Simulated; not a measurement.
## AlHO2: do the settings matter for the field gradients?

Cell: a computed structure from the Materials Project (it need not be an observed phase), taken as it stands.

Space group Pnma (No. 62); a = 9.3871, b = 2.8380, c = 4.3860 Å.

| site | Wyckoff | site symmetry | x | y | z |
| --- | --- | --- | --- | --- | --- |
| Al | 4c | .m. | 0.3566 | 0.2500 | 0.4506 |
| H | 4c | .m. | 0.5909 | 0.2500 | 0.0894 |
| O9 | 4c | .m. | 0.6977 | 0.2500 | 0.7950 |
| O13 | 4c | .m. | 0.5547 | 0.2500 | 0.3042 |

One atom of each set is listed.

Reference run. The numbers come from a DFT calculation (PBE, plane waves and PAW, scalar-relativistic, 420 eV cutoff, Γ-centred 3×8×5 k-points, Fermi–Dirac smearing 0.02 eV).

Q: The input is changed as follows: `basis.xc_grid`: not typed → 4; `kpoints.mp_grid.grid`: [3, 8, 5] → [4, 12, 8]; `basis.ecutwfc`: not typed → 600 eV. What happens to V_zz (10²¹ V/m²) and η?

A: 

| site | V_zz reference | η reference | V_zz changed | η changed |
| --- | --- | --- | --- | --- |
| Al | 0.76 | 0.69 | 0.76 | 0.70 |
| H | 2.69 | 0.02 | 2.65 | 0.02 |
| O9 | -2.95 | 0.46 | -2.96 | 0.46 |
| O13 | 8.07 | 0.12 | 8.06 | 0.12 |

The largest change of V_zz is on H, from 2.69 to 2.65. In per cent, |V_zz| changes by 0 on Al, -1 on H, 0 on O (all sites that start above 0.5). SCF iterations: 7 and 6.

On the reference run: At this cell the PBE pressure is 8 GPa, so with PBE the cell would grow if it were relaxed. The entry's cell may itself be off. The largest force is 0.3 eV/Å, so the atoms aren't at the calculated equilibrium and relaxing them would move these values.

Of two timed runs behind this (inputs of 16 atoms), the shorter took 11 s of wall time and the longer 59 s, on one thread of Intel Xeon Platinum 8375C (Ice Lake). Launch command: `dft run input.yaml --threads 1 --pin off --max-ram 2560MiB --backend cpu --events-out ev --progress --plain --runs-dir out`. The hosts were shared, so the times are rough. The program was a development build.
